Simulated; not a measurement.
# BaRuO3: magnetic states

One table from this session's results is given with a row withheld; the runs are named, their logs left out.

Computed with an electronic-structure code (DFT PBE, scalar-relativistic, plane waves, PAW, unless a step's input says otherwise).

**The structure to begin with**

It takes space group Pm-3m (No. 221, cubic). Conventional cell: a = 4.064 Å, b = 4.064 Å, c = 4.064 Å, α = 90.00°, β = 90.00°, γ = 90.00°. Ba (site symmetry m-3m) is surrounded by 12 O at 2.87 Å. Ru (site symmetry m-3m) is surrounded by 6 O at 2.03 Å. O (site symmetry 4/mmm) is surrounded by 2 Ru at 2.03 Å and 4 Ba at 2.87 Å.

Coordinates:

```xyz
5
Lattice="4.0637 0.0000 0.0000 0.0000 4.0637 0.0000 0.0000 0.0000 4.0637" Properties=species:S:1:pos:R:3 pbc="T T T"
Ba    0.0000    0.0000    0.0000
Ru    2.0318    2.0318    2.0318
O     2.0318    2.0318    0.0000
O     2.0318    0.0000    2.0318
O     0.0000    2.0318    2.0318
```

Source of the structure: the Materials Project (structure only). It is taken as it stands there.

Set-up of the first run:

Contents of input.yaml:

```yaml
crystal:
  lattice:
    - [4.063668, 0.0, 0.0]
    - [0.0, 4.063668, 0.0]
    - [0.0, 0.0, 4.063668]
  atoms:
    - { symbol: Ba, position: [0.0, 0.0, 0.0] }
    - { symbol: Ru, position: [0.5, 0.5, 0.5], spin: 1.0 }
    - { symbol: O, position: [0.5, 0.5, 0.0] }
    - { symbol: O, position: [0.5, 0.0, 0.5] }
    - { symbol: O, position: [0.0, 0.5, 0.5] }
basis:
  ecutwfc: 420
kpoints:
  mp_grid: { grid: [4, 4, 4] }
hamiltonian:
  xc: pbe
scf:
  occupations: { method: gaussian, width: 0.1 }
output:
  forces: true
  stress: true
  eigenvalues: true
  populations: true
magnetization:
  spin_polarized: true
```

The run is started by

```
$ dft run input.yaml --threads 1 --pin off --max-ram 2560MiB --backend cpu --events-out ev --progress --plain --runs-dir out
```

Steps of the session up to this table: Quick check of gap, pressure and forces; Base run on a denser mesh; Magnetic start: no spin polarisation; Magnetic start: ferromagnetic; Magnetic start: large parallel starting moments; Magnetic start: antiferromagnetic, doubled cell, propagation vector (0, 0, 1/2); Start: antiferromagnetic, doubled cell, propagation vector (0, 1/2, 1/2); Magnetic start: antiferromagnetic, doubled cell, propagation vector (1/2, 1/2, 1/2); Start: small parallel starting moments.

One of the session's tables, all rows but one given; the rest of the session is left out.

It belongs to the step «Which state is lowest». 

| start | energy above the lowest (meV/atom) | pressure (GPa) |
| --- | --- | --- |
| ferromagnetic | 0.00 | -2.6 |
| large parallel starting moments | 0.00 | -2.6 |
| small parallel starting moments | 0.00 | -2.6 |
| antiferromagnetic, doubled cell, propagation vector (0, 0, 1/2) | 7.99 | -3.1 |
| antiferromagnetic, doubled cell, propagation vector (0, 1/2, 1/2) | ? | ? |
| antiferromagnetic, doubled cell, propagation vector (1/2, 1/2, 1/2) | 17.0 | -4.0 |
| no spin | 19.2 | -4.4 |

Estimate the missing values for antiferromagnetic, doubled cell, propagation vector (0, 1/2, 1/2).

The run gave: energy above the lowest (meV/atom): 12.0; pressure (GPa): -3.4. In the column «energy above the lowest (meV/atom)» it lies between antiferromagnetic, doubled cell, propagation vector (0, 0, 1/2) (7.99) and antiferromagnetic, doubled cell, propagation vector (1/2, 1/2, 1/2) (17.0).

Caveats from the session: Only these starts were tried, so a lower state is not ruled out.

Time and hardware: 9 of the runs behind this (PBE single point; inputs of 5 to 10 atoms) took 6.5 to 65 s of wall time each (median 20 s), on one thread of Arm Neoverse V2. The hosts were shared with other jobs. The program was a development build.
